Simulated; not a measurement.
Crystal: LiCl.

```
Cl Li
1.0
     0.00000    2.56477    2.56477
     2.56477    0.00000    2.56477
     2.56477    2.56477    0.00000
Cl Li
1 1
Direct
  0.50000 0.50000 0.50000
  0.00000 0.00000 0.00000
```

Base run:

| Quantity | Value |
| --- | --- |
| Program | unnamed code |
| Functional | r2SCAN |
| Potentials or basis | all-electron LAPW, scalar-relativistic |
| Cutoff | 161 eV |
| Density cutoff | 644 eV |
| Basis error allowed | 0.001 eV/atom |
| k mesh | 9 × 9 × 9 |
| Occupations | fermi-dirac, width 0.05 eV |
| Spin | no spin polarisation |

Its results: band gap on the k mesh 7.23 eV, direct; pressure -0.4 GPa.

Task: The run is repeated on the same cell with these changes: functional from r2SCAN to BLYP. What comes out?

Result: Band gap on the k mesh 6.47 eV, direct; pressure 2.0 GPa.

r2SCAN gives the wider gap, since meta-GGAs in the generalised Kohn-Sham scheme recover part of the derivative discontinuity.

Not every run made on this cell is shown here.

Wall-clock times with 2 atoms in the input: BLYP band structure, 3.6 s on one thread of Arm Neoverse V2; r2SCAN band structure, 5.6 s on one thread of Intel Xeon Platinum 8259CL (Skylake/Cascade Lake). This isn't a like-for-like benchmark. The hosts were shared with other jobs. The program was a development build.
